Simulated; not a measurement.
SnS2 (Berndtite-2T):

```
CELL_PARAMETERS angstrom
3.63900 0.00000 0.00000
-1.81950 3.15147 0.00000
0.00000 0.00000 5.86800
ATOMIC_POSITIONS crystal
Sn 0.00000 0.00000 0.00000
S 0.66667 0.33333 0.75000
S 0.33333 0.66667 0.25000
```

* Program: an electronic-structure code
* Task: relaxation of cell and atoms
* Functional: BLYP
* Dispersion: D3(BJ)
* Potentials or basis: built-in PAW
* Cutoff: 420 eV (not typed: the program's choice for these potentials)
* k mesh: 8 × 8 × 5
* Occupations: fermi-dirac, width 0.05 eV
* Spin: no spin polarisation

At the start: volume 22.43 Å³/atom.

Task: How do energy, volume and symmetry change on relaxing?

Result: It ends after 6 steps and the volume is 22.17 Å³/atom (-1.1 %); space group P-3m1 (No. 164, to 0.05 Å).

The path:
| step | energy change (eV) | largest force (eV/Å) | volume (Å³) |
| --- | --- | --- | --- |
| 1 | 0.0000 | 0.5453 | 67.30 |
| 2 | -0.0369 | 0.4950 | 65.84 |
| 3 | -0.0596 | 0.0267 | 67.60 |
| 4 | -0.0626 | 0.0051 | 66.63 |
| 5 | -0.0626 | 0.0000 | 66.53 |
| 6 | -0.0626 | 0.0000 | 66.53 |

Final structure:
```cif
data_structure
_symmetry_space_group_name_H-M 'P 1'
_symmetry_Int_Tables_number 1
_cell_length_a 3.7168
_cell_length_b 3.7168
_cell_length_c 5.5606
_cell_angle_alpha 90.000
_cell_angle_beta 90.000
_cell_angle_gamma 120.000
_cell_volume 66.52
loop_
_atom_site_label
_atom_site_type_symbol
_atom_site_fract_x
_atom_site_fract_y
_atom_site_fract_z
_atom_site_occupancy
Sn1 Sn 0.00000 0.00000 0.00000 1
S1 S 0.66667 0.33333 0.73421 1
S2 S 0.33333 0.66667 0.26579 1
```

Caveat: the plane-wave basis is chosen anew once the cell has moved, so the energies of steps on either side of that aren't comparable; the PAW data sets come from PBE, with cores solved anew for the run's functional, which leaves a small shift of forces and pressure.

The BLYP+D3(BJ) cell relaxation behind this (3 atoms in its input) took 6 s of wall time on 2 threads of Intel Xeon at 2.6 GHz (Ice Lake), with a peak memory of 0.43 GiB. Launch command: `dft run input.yaml --threads 2 --pin off --max-ram 5120MiB --backend cpu --events-out ev --progress --plain --runs-dir out`. The host was shared, so the time is rough. The program was a development build.
